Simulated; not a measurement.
# InAgS$_{2}$: energy along a strain

InAgS$_{2}$, R-3m, a = 3.760 Å, c = 19.364 Å (as given, not relaxed at this level: 7.2 GPa, forces to 1.90 eV/Å). The structure is a COD entry; whether it is the stable form wasn't checked. The program: PBE, PAW, 420 eV, Γ-centred 9×9×9 mesh on 4 atoms, Gaussian smearing 0.05 eV; no spin polarisation. Cell vectors (Å): 1.880 1.085 6.455; -1.880 1.085 6.455; 0.000 -2.171 6.455. The cell is strained by x per cent times the pattern (0 1 0 0 0 0) in the order xx yy zz yz xz xy (engineering shears), with fractional coordinates held. y is the free energy over the start, V0 = 19.756 Å³/atom.

```
x (%) y (meV/atom)
-2.00         21.20
-1.50         15.14
-1.00          9.60
 0.00          0.00
 0.50         -4.09
 1.00             ?
 1.50        -10.91
 2.00        -13.67
```

Problem. Fit y = c1 x + c2 x² + c3 x³ to the other rows, get the stiffness along the pattern, and predict the missing energy.

Solution. Least squares on the rows shown. y = −8.6405 x + 0.94092 x² − 0.019227 x³. The clamped-ion stiffness p·C·p = 2 × 9.409 eV × 160.2 / 19.756 Å³ = 153 GPa, which is C22 in these axes (second derivative at the start, which stands under stress). At x = 1.00 the fit asked for gives -7.72 meV/atom. The run gave -7.72 meV/atom, the same to the digits shown.

Time and hardware: 8 of the runs behind this (PBE single point; inputs of 4 atoms) took 3.2 to 7.6 s of wall time each (median 7.3 s), on one thread (processor not recorded). The program was a development build.
